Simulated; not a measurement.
Structure: NaYSe2 (R-3m) from a database structure, at its r2SCAN minimum. It is trigonal, R-3m (No. 166); a = 4.133 Å, c = 20.775 Å in the conventional setting, 25.61 Å³ an atom. Na has 6 Se at 3.03 Å; Y has 6 Se at 2.87 Å; Se has 3 Y at 2.87 Å and 3 Na at 3.03 Å.

```
Na Y Se
1.0
     2.06644    1.19306    6.92498
    -2.06644    1.19306    6.92498
     0.00000   -2.38612    6.92498
Na Y Se
1 1 2
Direct
  0.00000 0.00000 0.00000
  0.50000 0.50000 0.50000
  0.75629 0.75629 0.75629
  0.24371 0.24371 0.24371
```

3 runs of the program on this cell differ in the functional (and in the settings that go with it). Levels are in eV from each run's valence top; v1 is the last filled band, c1 the first empty one.

Run A, mean stress -3.3 GPa (compression positive):

| point | v5 | v3 | v1 | c1 | c2 | c3 |
| --- | --- | --- | --- | --- | --- | --- |
| Γ | -1.58 | -0.16 | 0.00 | 2.85 | 2.85 | 3.00 |
| T | -1.74 | -1.52 | -0.12 | 2.88 | 2.88 | 2.92 |
| H₂ | -2.65 | -1.80 | -1.09 | 3.12 | 3.50 | 4.01 |
| L | -2.41 | -1.57 | -0.78 | 2.17 | 4.36 | 4.36 |
| S₀ | -2.51 | -1.75 | -1.12 | 3.14 | 3.71 | 3.82 |
| F | -2.55 | -1.34 | -0.93 | 1.74 | 4.31 | 4.37 |

Run B, mean stress 0.0 GPa (compression positive):

| point | v5 | v3 | v1 | c1 | c2 | c3 |
| --- | --- | --- | --- | --- | --- | --- |
| Γ | -1.58 | -0.15 | 0.00 | 3.42 | 3.42 | 3.77 |
| T | -1.62 | -1.51 | -0.12 | 3.45 | 3.45 | 3.62 |
| H₂ | -2.61 | -1.78 | -1.09 | 3.72 | 4.11 | 4.61 |
| L | -2.39 | -1.57 | -0.80 | 2.73 | 4.97 | 5.02 |
| S₀ | -2.46 | -1.74 | -1.13 | 3.75 | 4.33 | 4.42 |
| F | -2.56 | -1.32 | -0.94 | 2.29 | 4.99 | 5.02 |

Run C, mean stress +0.6 GPa (compression positive):

| point | v5 | v3 | v1 | c1 | c2 | c3 |
| --- | --- | --- | --- | --- | --- | --- |
| Γ | -1.56 | -0.15 | 0.00 | 2.97 | 2.97 | 3.26 |
| T | -1.67 | -1.50 | -0.12 | 3.00 | 3.00 | 3.09 |
| H₂ | -2.60 | -1.77 | -1.08 | 3.25 | 3.63 | 4.12 |
| L | -2.37 | -1.55 | -0.78 | 2.29 | 4.47 | 4.49 |
| S₀ | -2.46 | -1.72 | -1.11 | 3.27 | 3.83 | 3.94 |
| F | -2.52 | -1.32 | -0.92 | 1.86 | 4.46 | 4.49 |

Q: Match the runs to LDA, PBE, r2SCAN.

A: A is LDA, B is r2SCAN, C is PBE. In order of the gap: LDA 1.74, PBE 1.86, r2SCAN 2.29 eV. The stress vanishes for r2SCAN, which relaxed the cell.

(Simulation; spin polarisation is off.)

The runs are scalar-relativistic, without spin-orbit coupling.

Wall time of the runs with 4 atoms in the input: LDA single point, 2.9 s; PBE band structure, 4 s; PBE relaxation, 5.6 s; r2SCAN single point, 6.7 s; r2SCAN relaxation, 17 s. They ran on 2 threads of Intel Xeon 6975P-C (Granite Rapids). Launch command: `dft run input.yaml --threads 2 --pin off --max-ram 2211MiB --backend cpu --events-out ev --progress --plain --runs-dir out`. The times give a sense of scale, and aren't a controlled comparison. The hosts were shared with other jobs. The program was a development build.
